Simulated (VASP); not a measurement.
# GeSe (Fm-3m) in VASP: single point with PBEsol

Aim: the single point of GeSe with PBEsol.

Everything below comes from runs of VASP 6.6.1. Logs are shortened: lines on timing, memory, paths and dates and some standing lists are left out, and cuts for length are marked.

**1. Starting point**

Symmetry: Fm-3m, No. 225, cubic system. Conventional cell: a = 5.617 Å, b = 5.617 Å, c = 5.617 Å, α = 90.00°, β = 90.00°, γ = 90.00°. Around Ge (site symmetry m-3m) lie 6 Se at 2.81 Å. Se (site symmetry m-3m) is surrounded by 6 Ge at 2.81 Å.

Measurements of this composition are mostly on another form, of space group No. 62.

**2. Single point, PBEsol**

Contents of INCAR:

```
SYSTEM = GeSe
ALGO = Fast ; EDIFF = 1E-7
ENCUT = 520 ; GGA = PS
ISIF = 2 ; ISMEAR = 0
LASPH = .True. ; LCHARG = .False.
LREAL = .False. ; LWAVE = .False.
NBANDS = 17 ; NELM = 80
PREC = Accurate ; SIGMA = 0.1
```

Contents of KPOINTS:

```
k-points
0
Gamma
  6 6 6
  0 0 0
```

Contents of POSCAR:

```
GeSe
1.0
    0.0000000000      2.8084536552      2.8084536552
    2.8084536552      0.0000000000      2.8084536552
    2.8084536552      2.8084536552      0.0000000000
Ge Se
1 1
Direct
    0.0000000000      0.0000000000      0.0000000000
    0.5000000000      0.5000000000      0.5000000000
```

Potentials or basis: VASP PAW PBE potentials, release 64 (Ge_d, Se).

Launch:

```
$ cat potpaw_PBE.64/Ge_d/POTCAR potpaw_PBE.64/Se/POTCAR > POTCAR
$ mpirun -np 1 vasp_std > vasp.out
```

OUTCAR:

```text
SYSTEM = GeSe
   EDIFF = 1E-7
   ENCUT = 520
   GGA = PS
   ISIF = 2
   ISMEAR = 0
   LASPH = .True.
   LREAL = .False.
   NELM = 80
   PREC = Accurate

 ion  position               nearest neighbor table
   1  0.000  0.000  0.000-   2 2.81   2 2.81   2 2.81   2 2.81   2 2.81   2 2.81
   2  0.500  0.500  0.500-   1 2.81   1 2.81   1 2.81   1 2.81   1 2.81   1 2.81

  LATTYP: Found a face centered cubic cell.
 ALAT       =     5.6169073104

  Lattice vectors:

 A1 = (   0.0000000000,   2.8084536552,   2.8084536552)
 A2 = (   2.8084536552,   0.0000000000,   2.8084536552)
 A3 = (   2.8084536552,   2.8084536552,   0.0000000000)

Analysis of symmetry for initial positions (statically):
=====================================================================
 Subroutine PRICEL returns:
 Original cell was already a primitive cell.

 Routine SETGRP: Setting up the symmetry group for a
 face centered cubic supercell.

 Subroutine GETGRP returns: Found 48 space group operations
 (whereof 48 operations were pure point group operations)
 out of a pool of 48 trial point group operations.

The static configuration has the point symmetry O_h .

Analysis of symmetry for dynamics (positions and initial velocities):
=====================================================================
 Subroutine PRICEL returns:
 Original cell was already a primitive cell.

 Routine SETGRP: Setting up the symmetry group for a
 face centered cubic supercell.

 Subroutine GETGRP returns: Found 48 space group operations
 (whereof 48 operations were pure point group operations)
 out of a pool of 48 trial point group operations.

The dynamic configuration has the point symmetry O_h .

 Subroutine INISYM returns: Found 48 space group operations
 (whereof 48 operations are pure point group operations),
 and found     1 'primitive' translations

----------------------------------------------------------------------------------------

                                     Primitive cell

  volume of cell :      44.3029

  direct lattice vectors                    reciprocal lattice vectors
     0.000000000  2.808453655  2.808453655    -0.178033915  0.178033915  0.178033915
     2.808453655  0.000000000  2.808453655     0.178033915 -0.178033915  0.178033915
     2.808453655  2.808453655  0.000000000     0.178033915  0.178033915 -0.178033915

  length of vectors
     3.971753248  3.971753248  3.971753248     0.308363787  0.308363787  0.308363787
[... 71 lines left out ...]
   NELM   =     80;   NELMIN=  2; NELMDL= -5     # of ELM steps
   EDIFF  = 0.1E-06   stopping-criterion for ELM
   LREAL  =      F    real-space projection
   EDIFFG = 0.1E-05   stopping-criterion for IOM
   NSW    =      0    number of steps for IOM
   IBRION =     -1    ionic relax: 0-MD 1-quasi-New 2-CG
   NFREE  =      0    steps in history (QN), initial steepest desc. (CG)
   ISIF   =      2    stress and relaxation
   ISYM   =      2    0-nonsym 1-usesym 2-fastsym
   POTIM  = 0.5000    time-step for ionic-motion
   TEBEG  =    0.0;   TEEND  =   0.0 temperature during run
   PSTRESS=    0.0 pullay stress
   NELECT =      20.0000    total number of electrons
   NUPDOWN=      -1.0000    fix difference up-down
   EMIN   =  10.00;   EMAX   =-10.00  energy-range for DOS
   EFERMI =   0.00;   METHOD = LEGACY
   ISMEAR =     0;   SIGMA  =   0.10  broadening in eV -4-tet -1-fermi 0-gaus
   EFERMI_NEDOS =   21; number of points for ismear=-14 and -15
   IALGO  =     68    algorithm
   IMIX   =      4    mixing-type and parameters
     AMIX     =   0.40;   BMIX     =  1.00
     AMIX_MAG =   1.60;   BMIX_MAG =  1.00
  volume/ion in A,a.u.               =      22.15       149.49
  Fermi-wavevector in a.u.,A,eV,Ry     =   1.255859  2.373230 21.458864  1.577182
  Thomas-Fermi vector in A             =   2.389595
   LORBIT       =      0    0 simple, 1 ext, 2 COOP (PROOUT), +10 PAW based schemes
   GGA     = PS    functional components
   LHFCALC =     F    Hartree Fock is set to
   AEXX    =    0.0000 exact exchange contribution
   IVDW    =     0    specifies the selected vdW correction
   LEPSILON=     F    determine dielectric tensor
   LRPA    =     F    only Hartree local field effects (RPA)
 non-spin polarized calculation
 RMM-DIIS sequential band-by-band and
 Gauss-broadening in eV      SIGMA  =   0.10
  energy-cutoff  :      520.00
  volume of cell :       44.30
 maximum number of plane-waves:      1243
 NGX is ok and might be reduce to    30
   NGX = 15   NGY = 15   NGZ = 15

 number of electron      20.0000016 magnetization

 Free energy of the ion-electron system (eV)
  ---------------------------------------------------
  ext. energy  EPLUGINS =         0.00000000
  ---------------------------------------------------
  free energy    TOTEN  =        -9.26743602 eV

  energy without entropy =       -9.26667206  energy(sigma->0) =       -9.26705404

 E-fermi :   5.1671     XC(G=0): -10.3205

 val. band max:        5.0667413438   @ k =   0.5000   0.0000   0.0000
 cond. band min:       5.2673606580   @ k =   0.5000   0.0000   0.0000
 fundamental gap:      0.2006193142
 Fermi energy:         5.1670510003

 k-point     1 :       0.0000    0.0000    0.0000
  band No.  band energies     occupation
      1     -19.9600      2.00000
      2     -19.9600      2.00000
      3     -19.9565      2.00000
      4     -19.9565      2.00000
      5     -19.9565      2.00000
      6      -9.8210      2.00000
[... 297 lines left out ...]
      4     -19.9519      2.00000
      5     -19.9493      2.00000
      6      -7.9396      2.00000
[... 9 lines left out ...]
     16      17.3342      0.00000
     17      19.1302      0.00000

------------------------ aborting loop because EDIFF is reached ----------------------------------------

  FORCE on cell =-STRESS in cart. coord.  units (eV):
  Direction    XX          YY          ZZ          XY          YZ          ZX
  --------------------------------------------------------------------------------------
  -------------------------------------------------------------------------------------
  Total       -0.5753718     -0.5753718     -0.5753718     -0.0000000      0.0000000      0.0000000
  in kB      -20.8078582    -20.8078582    -20.8078582     -0.0000000      0.0000000      0.0000000
  external PRESSURE =     -20.8078582 kB  Pullay stress =       0.0000000 kB

 VOLUME and BASIS-vectors are now :
 -----------------------------------------------------------------------------
  energy-cutoff  :      520.00
  volume of cell :       44.30
      direct lattice vectors                 reciprocal lattice vectors
     0.000000000  2.808453655  2.808453655    -0.178033915  0.178033915  0.178033915
     2.808453655  0.000000000  2.808453655     0.178033915 -0.178033915  0.178033915
     2.808453655  2.808453655  0.000000000     0.178033915  0.178033915 -0.178033915

 POSITION                                       TOTAL-FORCE (eV/Angst)
 -----------------------------------------------------------------------------------
      0.00000      0.00000      0.00000        -0.000000      0.000000     -0.000000
      2.80845      2.80845      2.80845         0.000000     -0.000000      0.000000
 -----------------------------------------------------------------------------------
    total drift:                               -0.000000      0.000000      0.000000

  FREE ENERGIE OF THE ION-ELECTRON SYSTEM (eV)
  ---------------------------------------------------
  free  energy   TOTEN  =        -9.2674360243 eV

  energy  without entropy=       -9.2666720601  energy(sigma->0) =       -9.26705404
```

OSZICAR:

```text
N       E                     dE             d eps       ncg     rms          rms(c)
DAV:   1     0.111492432725E+03    0.11149E+03   -0.10324E+04   588   0.240E+03
DAV:   2     0.351494802763E+01   -0.10798E+03   -0.10398E+03   608   0.419E+02
DAV:   3    -0.905379032505E+01   -0.12569E+02   -0.12498E+02   652   0.958E+01
DAV:   4    -0.935077666905E+01   -0.29699E+00   -0.29682E+00   648   0.150E+01
DAV:   5    -0.935449623922E+01   -0.37196E-02   -0.37193E-02   663   0.195E+00    0.322E+00
RMM:   6    -0.927024070165E+01    0.84256E-01   -0.91787E-02   707   0.221E+00    0.198E+00
RMM:   7    -0.926769624238E+01    0.25445E-02   -0.19256E-02   722   0.682E-01    0.860E-01
RMM:   8    -0.926753008778E+01    0.16615E-03   -0.35391E-03   738   0.736E-01    0.741E-02
RMM:   9    -0.926743533253E+01    0.94755E-04   -0.76427E-04   749   0.262E-01    0.363E-02
RMM:  10    -0.926743424963E+01    0.10829E-05   -0.10487E-04   757   0.106E-01    0.133E-02
RMM:  11    -0.926743620182E+01   -0.19522E-05   -0.20090E-05   771   0.431E-02    0.348E-03
RMM:  12    -0.926743602514E+01    0.17668E-06   -0.34746E-06   778   0.254E-02    0.403E-03
RMM:  13    -0.926743602430E+01    0.84219E-09   -0.83500E-07   642   0.837E-03
   1 F= -.92674360E+01 E0= -.92670540E+01  d E =-.763964E-03
```

Run time: 14 s. Hardware: 1 thread of Intel Xeon Platinum 8488C (Sapphire Rapids), shared host; peak memory 0.16 GiB.

What came out:

```yaml
Free_energy: -9.2674 eV
Pressure: -2.1 GPa
Band_gap_on_the_k_mesh: 0.20 eV, direct
```

Caveat: the PAW data sets were made with another functional, which shifts forces and pressure a little. A k mesh can miss the band edges.
